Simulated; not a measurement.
Level of theory: DFT PBE, scalar-relativistic, plane waves, PAW. Settings: cutoff 420 eV, Γ-centred meshes spaced at most about 0.3 Å⁻¹, and about 0.25 Å⁻¹ or finer for metals (2π included), Gaussian smearing. No spin polarisation.

Each guess is relaxed in cell and atoms at zero pressure, on a coarse mesh first where it starts far from rest and then on a converged one. The steps can't lower the symmetry of the start, but it can rise. Energies are static (0 K, no zero-point motion).

This guess for BW2 isn't its lowest structure:

```cif
data_structure
_symmetry_space_group_name_H-M 'P-3m1'
_symmetry_Int_Tables_number 164
_cell_length_a 4.7765
_cell_length_b 4.7765
_cell_length_c 4.9813
_cell_angle_alpha 90.000
_cell_angle_beta 90.000
_cell_angle_gamma 120.000
_cell_volume 98.42
loop_
_atom_site_label
_atom_site_type_symbol
_atom_site_symmetry_multiplicity
_atom_site_Wyckoff_symbol
_atom_site_fract_x
_atom_site_fract_y
_atom_site_fract_z
_atom_site_occupancy
B1 B 2 d 0.33333 0.66667 0.10443 1
W1 W 3 f 0.50000 0.00000 0.50000 1
W2 W 1 b 0.00000 0.00000 0.50000 1
```

Q: Where does the relaxation end?

A: P-3m1 at 16.4 Å³/atom → P6/mmm at 14.3 Å³/atom. Conventional cell: a = 5.758 Å, c = 2.979 Å. B has 6 W at 2.23 Å; around W on a site of symmetry mmm lie 4 B at 2.23 Å and 8 W at 2.88–2.98 Å; W on a site of symmetry 6/mmm is surrounded by 8 W at 2.88–2.98 Å.

```xyz
6
Lattice="5.7582 0.0000 0.0000 -2.8791 4.9867 0.0000 0.0000 0.0000 2.9791" Properties=species:S:1:pos:R:3 pbc="T T T"
B     0.0000    3.3245    0.0000
B     2.8791    1.6622    0.0000
W     2.8791    0.0000    1.4895
W    -1.4395    2.4934    1.4895
W     1.4395    2.4934    1.4895
W     0.0000    0.0000    1.4895
```

Q: Compare it with the lowest BW2 structure at this level.

A: It lies 0.91 eV/atom above the lowest of the 12 forms computed, a structure that the Crystallography Open Database (COD) lists. Space group I4/mcm (No. 140), tetragonal, a = 5.580 Å, c = 4.791 Å. B is surrounded by 8 W at 2.39 Å and 2 B at 2.40 Å; around W lie 4 B at 2.39 Å, 3 W at 2.68–2.71 Å and 8 W at 2.93–3.06 Å. That form has 12.4 Å³/atom and no gap on its mesh, nor has the guess's end. Counting B atoms around W (those within 1.25 times the shortest such distance or 1.15 times the sum of covalent radii; the shortest distance is added where it is long for a bond; a slash parts the counts of unlike sites), the guess's end has W 4/12 from 3.6 Å and the lowest form has W 4.

Spin–orbit coupling, which can matter for W, is left out. Some candidate types were left out of the draw beforehand, so a known form may be missing.
